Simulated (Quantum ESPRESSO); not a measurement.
Here is a Quantum ESPRESSO 7.5 calculation.

The input pw.in:

```
&CONTROL
  calculation = 'scf'
  prefix = 'pwscf'
  outdir = './tmp'
  pseudo_dir = './pseudo'
  tprnfor = .true.
  tstress = .true.
  disk_io = 'low'
/
&SYSTEM
  ibrav = 0
  nat = 3
  ntyp = 2
  ecutwfc = 45
  ecutrho = 360
  nbnd = 20
  occupations = 'smearing'
  smearing = 'fd'
  degauss = 0.00367493
/
&ELECTRONS
  conv_thr = 6d-10
  electron_maxstep = 120
  mixing_beta = 0.5
/
ATOMIC_SPECIES
Hg   200.5920 hg_lda_v1.uspp.F.UPF
F     18.9984 f_lda_v1.4.uspp.F.UPF
CELL_PARAMETERS angstrom
   0.0000000000    2.7700000000    2.7700000000
   2.7700000000    0.0000000000    2.7700000000
   2.7700000000    2.7700000000    0.0000000000
ATOMIC_POSITIONS crystal
Hg     0.0000000000    0.0000000000    0.0000000000
F      0.7500000000    0.7500000000    0.7500000000
F      0.2500000000    0.2500000000    0.2500000000
K_POINTS automatic
8 8 8 0 0 0
```

The input bands.in:

```
&CONTROL
  calculation = 'bands'
  prefix = 'pwscf'
  outdir = './tmp'
  pseudo_dir = './pseudo'
  disk_io = 'low'
  verbosity = 'high'
/
&SYSTEM
  ibrav = 0
  nat = 3
  ntyp = 2
  ecutwfc = 45
  ecutrho = 360
  nbnd = 20
  occupations = 'smearing'
  smearing = 'fd'
  degauss = 0.00367493
/
&ELECTRONS
  conv_thr = 1d-08
  electron_maxstep = 120
  mixing_beta = 0.5
  diago_full_acc = .true.
  startingwfc = 'random'
/
ATOMIC_SPECIES
Hg   200.5920 hg_lda_v1.uspp.F.UPF
F     18.9984 f_lda_v1.4.uspp.F.UPF
CELL_PARAMETERS angstrom
   0.0000000000    2.7700000000    2.7700000000
   2.7700000000    0.0000000000    2.7700000000
   2.7700000000    2.7700000000    0.0000000000
ATOMIC_POSITIONS crystal
Hg     0.0000000000    0.0000000000    0.0000000000
F      0.7500000000    0.7500000000    0.7500000000
F      0.2500000000    0.2500000000    0.2500000000
K_POINTS crystal
60
 0.0000000000  0.0000000000  0.0000000000 1
 0.0625000000  0.0000000000  0.0625000000 1
 0.1250000000  0.0000000000  0.1250000000 1
 0.1875000000  0.0000000000  0.1875000000 1
 0.2500000000  0.0000000000  0.2500000000 1
 0.3125000000  0.0000000000  0.3125000000 1
 0.3750000000  0.0000000000  0.3750000000 1
 0.4375000000  0.0000000000  0.4375000000 1
 0.5000000000  0.0000000000  0.5000000000 1
 0.5000000000  0.0625000000  0.5625000000 1
 0.5000000000  0.1250000000  0.6250000000 1
 0.5000000000  0.1875000000  0.6875000000 1
 0.5000000000  0.2500000000  0.7500000000 1
 0.4375000000  0.3125000000  0.7500000000 1
 0.3750000000  0.3750000000  0.7500000000 1
 0.3375000000  0.3375000000  0.6750000000 1
 0.3000000000  0.3000000000  0.6000000000 1
 0.2625000000  0.2625000000  0.5250000000 1
 0.2250000000  0.2250000000  0.4500000000 1
 0.1875000000  0.1875000000  0.3750000000 1
 0.1500000000  0.1500000000  0.3000000000 1
 0.1125000000  0.1125000000  0.2250000000 1
 0.0750000000  0.0750000000  0.1500000000 1
 0.0375000000  0.0375000000  0.0750000000 1
 0.0000000000  0.0000000000  0.0000000000 1
 0.0625000000  0.0625000000  0.0625000000 1
 0.1250000000  0.1250000000  0.1250000000 1
 0.1875000000  0.1875000000  0.1875000000 1
 0.2500000000  0.2500000000  0.2500000000 1
 0.3125000000  0.3125000000  0.3125000000 1
 0.3750000000  0.3750000000  0.3750000000 1
 0.4375000000  0.4375000000  0.4375000000 1
 0.5000000000  0.5000000000  0.5000000000 1
 0.5250000000  0.4500000000  0.5250000000 1
 0.5500000000  0.4000000000  0.5500000000 1
 0.5750000000  0.3500000000  0.5750000000 1
 0.6000000000  0.3000000000  0.6000000000 1
 0.6250000000  0.2500000000  0.6250000000 1
 0.5833333333  0.2500000000  0.6666666667 1
 0.5416666667  0.2500000000  0.7083333333 1
 0.5000000000  0.2500000000  0.7500000000 1
 0.5000000000  0.2857142857  0.7142857143 1
 0.5000000000  0.3214285714  0.6785714286 1
 0.5000000000  0.3571428571  0.6428571429 1
 0.5000000000  0.3928571429  0.6071428571 1
 0.5000000000  0.4285714286  0.5714285714 1
 0.5000000000  0.4642857143  0.5357142857 1
 0.5000000000  0.5000000000  0.5000000000 1
 0.4821428571  0.4821428571  0.5357142857 1
 0.4642857143  0.4642857143  0.5714285714 1
 0.4464285714  0.4464285714  0.6071428571 1
 0.4285714286  0.4285714286  0.6428571429 1
 0.4107142857  0.4107142857  0.6785714286 1
 0.3928571429  0.3928571429  0.7142857143 1
 0.3750000000  0.3750000000  0.7500000000 1
 0.6250000000  0.2500000000  0.6250000000 1
 0.5937500000  0.1875000000  0.5937500000 1
 0.5625000000  0.1250000000  0.5625000000 1
 0.5312500000  0.0625000000  0.5312500000 1
 0.5000000000  0.0000000000  0.5000000000 1
```

Potentials or basis: GBRV 1.5 LDA.

The run is started by

```bash
$ OMP_NUM_THREADS=1 mpirun -n 2 pw.x -nk 2 -in pw.in > pw.out
$ OMP_NUM_THREADS=1 mpirun -n 2 pw.x -nk 2 -in bands.in > bands.out
```

(1) Predict the band gap along the path.

(2) Estimate the pressure.

(3) Predict the band gap on the k mesh.

Answers

(1) 0.58 eV, direct.

(2) -4.6 GPa.

(3) 0.58 eV, direct.

Caveat: spin-orbit coupling is left out, which moves the levels of the heavy elements.

Time and hardware: the LDA band structure behind this (3 atoms in its input) took 16 s of wall time on 2 MPI ranks of Intel Xeon 6975P-C (Granite Rapids). The host was shared with other jobs.
